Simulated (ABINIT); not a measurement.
# AlGaN2: single point with PBE

AlGaN2:

```
Ga Al N
1.0
     3.14528    0.00000    0.00000
    -1.57264    2.72389    0.00000
     0.00000    0.00000    5.09689
Ga Al N
1 1 2
Direct
  0.66400 0.33329 0.50888
  0.98713 0.99256 0.00261
  0.99021 0.99341 0.61836
  0.67932 0.35706 0.11701
```

The cell comes from a database or a generator and needn't be the stable form of this composition.

The cell isn't the ideal one: atoms moved at random, drawn with an rms of 0.05 Å.

| Item | Value |
| --- | --- |
| Program | ABINIT 10.8.3 (patched build) |
| Task | single point |
| Functional | PBE |
| Potentials or basis | JTH PAW PBE v2.0 |
| Cutoff | 707 eV |
| k mesh | 10 × 10 × 5 |
| Occupations | fermi-dirac, width 0.05 eV |
| Spin | no spin polarisation |
| Fine-grid cutoff | 1306.15 eV |
| Exchange and correlation inside the PAW spheres | full angular mesh (pawxcdev 0, this build's default; the released program takes 1) |

```
Pressure                                              : 6.7 GPa
Largest force                                         : 1.527 eV/Å
Band gap on the k mesh                                : 2.81 eV, direct
Valence electrons inside the program's atomic spheres : Ga 11.24; Al 0.87; N 2.60
```

Forces in eV/Å, atoms in the order of the input:
```
Ga  -0.180 -0.238 -1.094
Al   0.311  1.304 -0.113
N    0.179  0.348  1.476
N   -0.311 -1.414 -0.270
```

Stress tensor (GPa, compression positive):
```
 4.86 -1.46  0.00
-1.46 13.21 -1.45
 0.00 -1.45  1.93
```

Levels at points of the mesh, in eV from the valence-band top:
```tsv
k point	band 11	band 12	band 13	band 14	band 15	band 16
(0.00, 0.00, 0.00)	-0.22	-0.12	0.00	2.81	5.45	9.76
(0.50, 0.00, 0.00)	-2.62	-1.83	-1.09	5.17	5.70	6.79
(0.00, 0.50, 0.00)	-2.51	-2.17	-0.91	5.16	6.05	7.11
(0.50, 0.50, 0.00)	-2.56	-1.95	-1.02	5.19	5.80	6.86
```

Run time: 5.2 min on 1 thread of Intel(R) Xeon(R) Platinum 8488C (Sapphire Rapids), with other jobs on the host, peak memory 0.36 GiB.
